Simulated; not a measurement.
## Clamped-ion strain scan in TiAl2

Computed with DFT PBE, scalar-relativistic, plane waves, PAW. Cutoff 420 eV, Γ-centred 12×12×12 k-points, Gaussian smearing of 0.15 eV. No spin polarisation. Energies are free energies at this smearing, counted from the undisturbed cell; pressure is positive in compression.

Reference structure (relaxed at this level; it needn't be the usual structure):

```
CELL_PARAMETERS angstrom
1.96664 -6.07474 0.00000
1.96664 6.07474 0.00000
0.00000 0.00000 4.00775
ATOMIC_POSITIONS crystal
Ti 0.65602 0.34398 0.00000
Ti 0.34398 0.65602 0.00000
Al 0.00000 0.00000 0.00000
Al 0.82709 0.17291 0.50000
Al 0.17291 0.82709 0.50000
Al 0.50000 0.50000 0.50000
```

The cell is strained by ε times the Voigt pattern (0, 0, 0, 1, 0, 0) (xx, yy, zz, yz, xz, xy; engineering shear) with fractional coordinates fixed. The cell is metallic on the mesh throughout.

```tsv
ε	ΔE (meV/atom)
-0.0200	1.9
-0.0100	0.5
0.0000	0.0
0.0050	0.1
0.0150	1.1
```

(1) Predict the stress summed along the pattern (GPa, tension positive) at each point.

Answers

(1)
| ε | stress summed along the pattern (GPa, tension positive) |
| --- | --- |
| -0.0200 | -1.95 |
| -0.0100 | -0.97 |
| 0.0000 | 0.00 |
| 0.0050 | 0.49 |
| 0.0150 | 1.46 |

Cost: 5 runs of about 4.1 core-minutes in all, on AMD EPYC 7R43 (Zen 3) (shared hosts).